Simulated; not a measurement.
## Deforming LuSe

```yaml
crystal:
  lattice:
    - [0.00000, 2.78800, 2.78800]
    - [2.78800, 0.00000, 2.78800]
    - [2.78800, 2.78800, 0.00000]
  atoms:
    - { symbol: Lu, position: [0.00000, 0.00000, 0.00000] }
    - { symbol: Se, position: [0.50000, 0.50000, 0.50000] }
```

Atom numbers follow the list: Lu1, Se2.

The cell is COD entry 1538176, as deposited and not checked against the literature; nothing was relaxed.

No spin–orbit coupling, which matters for the heavy atoms here.

Computed with DFT, PBE, all-electron LAPW, scalar-relativistic.

Sampling and basis: a Γ-centred 9×9×9 k mesh, Fermi–Dirac smearing of 0.02 eV, basis error target 1 meV/atom, no spin polarisation.

The unchanged cell is at 3.02 GPa, so energy changes include a term −P ΔV where the volume moves.

In a metal, stresses and small energies carry noise from the k mesh.

x, y and z are the Cartesian axes of the cell as listed; fractional coordinates follow a strain, and an engineering shear is twice the off-diagonal strain component.

(1) One change gave: energy change +39 meV/atom; stress change (xx, yy, zz, yz, xz, xy) -4.08, -4.08, 11.11, 0.00, 0.00, 0.00 GPa, compression positive. Which change was it?
A. atom 2 (Se) moved by (0.0462, 0.0462, 0.0462) Å
B. z strained by -4 % at fixed volume
C. x and y strained by +2 %, z held

Results:

(1) B. For x and y strained by +2 %, z held: energy change -4 meV/atom; stress change (xx, yy, zz, yz, xz, xy) -4.51, -4.51, -1.05, 0.00, 0.00, 0.00 GPa, compression positive. For atom 2 (Se) moved by (0.0462, 0.0462, 0.0462) Å: energy change +12 meV/atom; stress change (xx, yy, zz, yz, xz, xy) 0.28, 0.28, 0.28, -0.07, -0.07, -0.07 GPa, compression positive; change of the force on Se2 (-0.333, -0.333, -0.333) eV/Å.

Cost: 4 timed runs behind this (inputs of 2 atoms) took 26 to 62 s of wall time each, on one thread (processor not recorded). The program was a development build.
